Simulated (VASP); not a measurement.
CaGaSiH: single point with PBE

Crystal: CaGaSiH.

```xyz
4
Lattice="4.0911 0.0000 0.0000 -2.0456 3.5430 0.0000 0.0000 0.0000 4.7628" Properties=species:S:1:pos:R:3 pbc="T T T"
Ca    1.9801    3.9634    2.4909
Ga    1.9801    1.6014    5.1429
Si    4.0256    2.7824    4.5566
H     1.9801    1.6014    6.8965
```

* Program: VASP 6.6.1
* Task: single point
* Functional: PBE
* Potentials or basis: VASP PAW PBE potentials, release 64 (Ca_sv, Ga_d, Si, H)
* Cutoff: 520 eV
* k mesh: 6 × 6 × 4
* Occupations: gaussian, width 0.1 eV
* Spin: no spin polarisation

```yaml
Pressure: 0.1 GPa
Largest_force: 0.036 eV/Å
Band_gap_on_the_k_mesh: 0.26 eV, indirect (least direct gap 1.32 eV)
```

Forces in eV/Å, atoms in the order of the input:
```
Ca   0.000  0.000 -0.007
Ga   0.000  0.000 -0.036
Si   0.000  0.000  0.006
H    0.000  0.000  0.036
```

Stress tensor (GPa, compression positive):
```
0.21 0.00 0.00
0.00 0.21 0.00
0.00 0.00 0.01
```

Levels at points of the mesh, in eV from the valence-band top:
| k point | band 11 | band 12 | band 13 | band 14 | band 15 | band 16 | band 17 | band 18 |
| --- | --- | --- | --- | --- | --- | --- | --- | --- |
| (0.00, 0.00, 0.00) | -4.74 | -2.25 | -0.80 | -0.80 | 1.08 | 2.90 | 2.90 | 3.46 |
| (0.50, 0.00, 0.00) | -7.23 | -3.47 | -2.00 | -1.06 | 0.26 | 1.42 | 2.38 | 2.58 |
| (0.00, 0.00, 0.50) | -6.83 | -0.26 | -0.26 | 0.00 | 1.42 | 1.42 | 1.47 | 2.37 |
| (0.50, 0.00, 0.50) | -6.71 | -4.98 | -2.20 | -2.19 | 1.15 | 2.56 | 3.62 | 4.26 |

Run time: 18 s on 1 thread of Intel(R) Xeon(R) 6975P-C (Granite Rapids), with other jobs on the host, peak memory 0.2 GiB.

A k mesh can miss the band edges. PBE gaps usually lie below the measured ones, often by a third to a half.
